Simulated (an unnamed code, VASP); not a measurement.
GaSb in VASP and in the unnamed code

File POSCAR:

```
GaSb
1.0
    0.0000000000      3.0590000000      3.0590000000
    3.0590000000      0.0000000000      3.0590000000
    3.0590000000      3.0590000000      0.0000000000
Sb Ga
1 1
Direct
    0.7500000000      0.7500000000      0.7500000000
    0.0000000000      0.0000000000      0.0000000000
```

The input INCAR.step1:

```
ALGO     = Normal         # electronic algorithm
EDIFF    = 1E-5           # SCF threshold, eV
ENCUT    = 600            # plane-wave cutoff, eV
GGA      = PE             # functional
ISMEAR   = -1             # smearing method
LASPH    = T              # aspherical terms in the spheres
LCHARG   = F              # write CHGCAR
LREAL    = F              # projectors in reciprocal space
LWAVE    = T              # write WAVECAR
NELM     = 100            # most SCF steps
PREC     = Accurate       # precision mode
SIGMA    = 0.05           # smearing width, eV
```

File INCAR.step2:

```
AEXX     = 1.0            # exact-exchange fraction
AGGAC    = 0.0          
ALDAC    = 0.0          
ALGO     = Normal         # electronic algorithm
EDIFF    = 1E-6           # SCF threshold, eV
EDIFFG   = -0.005         # ionic threshold
ENCUT    = 600            # plane-wave cutoff, eV
GGA      = PE             # functional
IBRION   = 2              # ionic algorithm
ISIF     = 3              # what is computed and relaxed
ISMEAR   = -1             # smearing method
ISTART   = 1            
LASPH    = T              # aspherical terms in the spheres
LCHARG   = F              # write CHGCAR
LHFCALC  = T              # exact exchange
LREAL    = F              # projectors in reciprocal space
LWAVE    = F              # write WAVECAR
NELM     = 100            # most SCF steps
NSW      = 40             # ionic steps
PREC     = Accurate       # precision mode
PRECFOCK = Fast         
SIGMA    = 0.05           # smearing width, eV
```

The input KPOINTS:

```
k-points
0
Gamma
  4 4 4
```

The input input.yaml:

```yaml
crystal:
  lattice:
    - [0.0, 3.059, 3.059]
    - [3.059, 0.0, 3.059]
    - [3.059, 3.059, 0.0]
  atoms:
    - { symbol: Sb, position: [0.75, 0.75, 0.75] }
    - { symbol: Ga, position: [0.0, 0.0, 0.0] }
hamiltonian:
  xc: hf
  pseudopotentials: { kind: paw }
kpoints:
  mp_grid: { grid: [4, 4, 4] }
scf:
  occupations: { method: fermi_dirac, width: 0.05 }
output:
  forces: true
  stress: true
  write_density: true
  write_potential: true
  elf: true
  volumetric_format: npy
relax:
  f_tol: 0.01
  max_steps: 40
  cell: { stress_tol: 0.05 }
```

Alike in both runs: task relaxation of cell and atoms; functional HF; k mesh 4 × 4 × 4; occupations fermi-dirac, width 0.05 eV; no spin polarisation.

|  | VASP | unnamed code |
| --- | --- | --- |
| version | VASP 6.6.1 | unnamed code |
| potentials or method | VASP PAW PBE potentials, release 64 (Sb, Ga_d) | unnamed-code PAW |
| plane-wave cutoff (eV) | 600 | 420 |
| valence electrons in the cell | 18 | 28 |

VASP gave:

| Property | Result |
| --- | --- |
| gap on the k mesh at the Fermi level, each at its own relaxed structure (eV) | 11.71 |
| relaxed volume (Å³/atom) | 21.11 |
| relaxed cell length with the largest relative difference (Å) | 3.909 |
| energy change over the relaxation (meV/atom) | -634 |

Q: What did the unnamed code give for the same quantities?

A: gap on the k mesh at the Fermi level, each at its own relaxed structure (eV): 6.02; relaxed volume (Å³/atom): 30.26; relaxed cell length with the largest relative difference (Å): 4.407; energy change over the relaxation (meV/atom): -18.

One of these differences is far larger than is usual between the two programs; its cause wasn't traced. The two sets of potentials don't hold the same shells in valence.

Caveats: the k mesh is coarse (spacing up to 0.44 Å⁻¹), so the values aren't converged, least of all with exact exchange; spin-orbit coupling is left out, which moves the levels of the heavy elements; the volume moved by over 15 % (VASP); the PAW data sets were made with another functional, which shifts forces and pressure a little (VASP); the volume moved by -26 % from the deposited cell, more than functionals usually miss (VASP); the plane-wave basis is chosen anew once the cell has moved, so the energies of steps on either side of that aren't comparable (unnamed code); the PAW data sets come from PBE, with cores solved anew for the run's functional, which leaves a small shift of forces and pressure (unnamed code). A k mesh can miss the band edges.

Run times:

- unnamed code: 112 s of wall time on 2 threads of an Intel Xeon at 2.7 GHz, started by `dft run input.yaml --threads 2 --pin off --max-ram 5632MiB --backend cpu --events-out ev --progress --plain --runs-dir out`.

Each time is that of a single run on a host shared with other jobs, which can slow it. The unnamed code's time covers its whole relaxation, of 5 steps. The unnamed code was a development build.
